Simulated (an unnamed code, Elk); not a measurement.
# B₂W: near-edge spectrum at the B K edge

```
CELL_PARAMETERS angstrom
3.02000 0.00000 0.00000
-1.51000 2.61540 0.00000
0.00000 0.00000 3.05000
ATOMIC_POSITIONS crystal
B 0.33333 0.66667 0.50000
B 0.66667 0.33333 0.50000
W 0.00000 0.00000 0.00000
```

Atom numbers follow the list: B1, B2, W3.

Conventional cell: a = 3.020 Å, b = 3.020 Å, c = 3.050 Å, α = 90.00°, β = 90.00°, γ = 120.00°. B (atom 1) has 3 B at 1.74 Å as nearest neighbours. W (atom 3) has 12 B at 2.32 Å as nearest neighbours.

The cell comes from COD entry 1510851, which wasn't checked; take it as a given geometry.

Spin–orbit coupling is left out, though it moves levels of the heavy atoms by tenths of an eV or more.

The calculation used DFT, PBE, all-electron APW+lo, Dirac cores, scalar-relativistic bands (Elk 11.2.3 with local patches).

Numerical set-up: a Γ-centred 13×13×11 k mesh, Fermi–Dirac smearing of 0.272 eV, R·Kmax = 8 on the mean sphere radius, lmax = 10, no spin polarisation; the unnamed code's LAPW agrees with Elk's plain run of this crystal in finding no gap (where the two part, Elk's levels and gaps are left out).

The B 1s shell is put among the bands by a local orbital, and Im ε is summed over dipole transitions between independent particles: no core hole and no many-body shifts, Lorentzian width 0.27 eV, then smoothed by a Gaussian of σ = 0.45 eV. The mean is that of the xx, yy and zz components. Energies count from the threshold (the core level to the lowest empty state), 175 eV on the Kohn–Sham scale; measured edges lie higher. Heights depend on the basis, and the smearing of the occupations adds weight just under the threshold. Peak positions grow less certain, by 1 to 2 eV, past some 12 eV over an onset, and fine ripples come from the finite k mesh.

(1) Where do the distinct peaks (prominence of 5 units or more within the range shown) of the orientation-averaged spectrum lie (height, with the largest as 100)?

(2) Tabulate the spectrum, scaled to 100 at the maximum of the mean.

## Answers

(1) 13.4 eV (80), 16.3 eV (100).

(2) 
| E − threshold (eV) | mean | E ∥ x | E ∥ y | E ∥ z |
| --- | --- | --- | --- | --- |
| -1.5 | 4 | 4 | 4 | 4 |
| -0.7 | 9 | 9 | 9 | 8 |
| 0.1 | 20 | 21 | 21 | 18 |
| 0.9 | 30 | 32 | 32 | 25 |
| 1.7 | 37 | 40 | 40 | 31 |
| 2.5 | 39 | 39 | 39 | 38 |
| 3.3 | 35 | 31 | 31 | 43 |
| 4.1 | 35 | 27 | 27 | 53 |
| 4.9 | 44 | 30 | 30 | 71 |
| 5.7 | 52 | 33 | 33 | 91 |
| 6.5 | 55 | 34 | 34 | 96 |
| 7.3 | 56 | 37 | 37 | 95 |
| 8.0 | 60 | 47 | 47 | 87 |
| 8.8 | 64 | 60 | 60 | 72 |
| 9.6 | 75 | 81 | 81 | 63 |
| 10.4 | 76 | 89 | 89 | 50 |
| 11.2 | 74 | 85 | 85 | 52 |
| 12.0 | 73 | 84 | 84 | 50 |
| 12.8 | 76 | 87 | 87 | 53 |
| 13.6 | 79 | 93 | 93 | 52 |
| 14.4 | 70 | 80 | 80 | 48 |
| 15.2 | 74 | 82 | 82 | 58 |
| 16.0 | 95 | 109 | 109 | 67 |
| 16.8 | 91 | 104 | 104 | 65 |
| 17.6 | 54 | 60 | 60 | 41 |

Wall times with 3 atoms in the input: unnamed code, 37 s on one thread of Intel Xeon 6975P-C (Granite Rapids). Some hosts were shared, so the times are rough. The unnamed code was a development build.
